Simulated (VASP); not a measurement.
Wanted: the native input for a VASP 6.6.1 run.

| Property | Result |
| --- | --- |
| Task | relaxation of cell and atoms |
| Functional | LDA |
| Potentials or basis | VASP PAW LDA potentials, release 64 (Sr_sv, Fe, O) |
| Cutoff | 600 eV |
| k mesh | 6 × 6 × 6 |
| Occupations | fermi-dirac, width 0.05 eV |
| Spin | collinear spin, ferromagnetic start |
| Starting moments | [0.0, 3.0, 0.0, 0.0, 0.0] μB |
| Ladder | gaps |
| Further INCAR settings | ALGO = Normal; EDIFF = 1e-06; IBRION = 2; EDIFFG = -0.005; NSW = 60; ISIF = 3 |

The structure of SrFeO3 lies in POSCAR:

```
SrFeO3
1.0
    3.8288137933      0.0000000000      0.0000000000
    0.0000000000      3.8288137933      0.0000000000
    0.0000000000      0.0000000000      3.8288137933
Sr Fe O
1 1 3
Direct
    0.0000000000      0.0000000000      0.0000000000
    0.5000000000      0.5000000000      0.5000000000
    0.5000000000      0.5000000000      0.0000000000
    0.5000000000      0.0000000000      0.5000000000
    0.0000000000      0.5000000000      0.5000000000
```

The cell is a database's computed one.

The input as run:

INCAR

```
SYSTEM = SrFeO3
ALGO = Normal ; EDIFF = 1E-6
EDIFFG = -0.005 ; ENCUT = 600
IBRION = 2 ; ISIF = 3
ISMEAR = -1 ; ISPIN = 2
KPAR = 2 ; LASPH = .TRUE.
LCHARG = .FALSE. ; LMAXMIX = 4
LORBIT = 11 ; LREAL = .FALSE.
LWAVE = .FALSE. ; MAGMOM = 0 3 0 0 0
NELM = 150 ; NSW = 60
PREC = Accurate ; SIGMA = 0.05
```

KPOINTS

```
k-points
0
G
  6 6 6
  0 0 0
```

Potentials or basis: VASP PAW LDA potentials, release 64 (Sr_sv, Fe, O).

Command:

```sh
$ cat potpaw_LDA.64/Sr_sv/POTCAR potpaw_LDA.64/Fe/POTCAR potpaw_LDA.64/O/POTCAR > POTCAR
$ mpirun -np 2 vasp_std > vasp.out
```

It gave:

* Relaxed volume: 10.42 Å³/atom
* Relaxed cell: a = 3.735 Å, b = 3.735 Å, c = 3.735 Å, α = 90.00°, β = 90.00°, γ = 90.00°
* Space group after relaxing (to 0.05 Å): Pm-3m (No. 221)
* Energy gained by relaxing: 34.2 meV/atom
* Ionic steps: 6
* Pressure after relaxing: 0.0 GPa
* Band gap on the k mesh: none (metal or under the smearing width)
* Net moment: 2.91 μB per cell
* Site moments: Sr +0.02; Fe +2.32; O +0.13 μB
* Valence electrons inside the program's atomic spheres: Sr 8.07; Fe 7.45; O 5.00

Caveat: a cell with one magnetic atom can't hold antiferromagnetic order, which such compounds often take; semilocal functionals often make such compounds metallic where correlation or magnetic order opens a gap, which also shifts bond lengths.

Run time: 66 s on 2 MPI ranks on Intel(R) Xeon(R) Platinum 8488C (Sapphire Rapids), with other jobs on the host, peak memory 0.21 GiB a rank.
